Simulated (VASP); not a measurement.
Runs of VASP 6.6.1 on CrSBr. It takes space group Pmmn (No. 59, orthorhombic). The conventional cell has a = 3.540 Å, b = 4.755 Å, c = 8.394 Å, α = 90.00°, β = 90.00°, γ = 90.00°. Br (site symmetry mm2) is surrounded by 2 Cr at 2.51 Å. Cr (site symmetry mm2) is surrounded by 4 S at 2.39 to 2.42 Å and 2 Br at 2.51 Å. S (site symmetry mm2) has 4 Cr at 2.39 to 2.42 Å as nearest neighbours. The cell is a database's computed one.

```csv
level,U,gap on the mesh (eV),pressure (GPa),moment (μB),largest force (eV/Å)
PBE+U,Cr d U = 2 eV,0.84,1.9,6.00,(b)
PBE+U,Cr d U = 5 eV,0.96,4.4,6.00,(d)
PBE+U,Cr d U = 8 eV,(c),6.9,6.00,0.73
PBE,-,0.41,0.2,6.00,0.14
PBE+U,Cr d U = 6 eV,1.01,5.2,6.00,(a)
```

Alike in all rows: task single point; potentials or basis VASP PAW PBE potentials, release 64 (Br, Cr_pv, S); spin collinear, ferromagnetic start; cell as given; k mesh 6 × 5 × 3; cutoff (eV) 520; smearing fermi-dirac 0.05 eV.

Problem. Estimate the missing entries.

Solution. (a) 0.54; (b) 0.15; (c) 1.18; (d) 0.44.

Caveats: an odd mesh through Γ misses points on the zone boundary, where band edges often lie; only a ferromagnetic start was run, and an antiferromagnetic order may lie lower in energy.

A k mesh can miss the band edges, and the runs leave out spin-orbit coupling on Br.

Wall times with 6 atoms in the input: PBE+U single point (4 runs), 7.2 to 9.8 min each; PBE single point, 7.8 min. They ran on one MPI rank of AMD EPYC 7571. Launch command: `mpirun -np 1 vasp_std > vasp.out`. Each time covers all that its run computed. The hosts were shared with other jobs, which can slow a run.
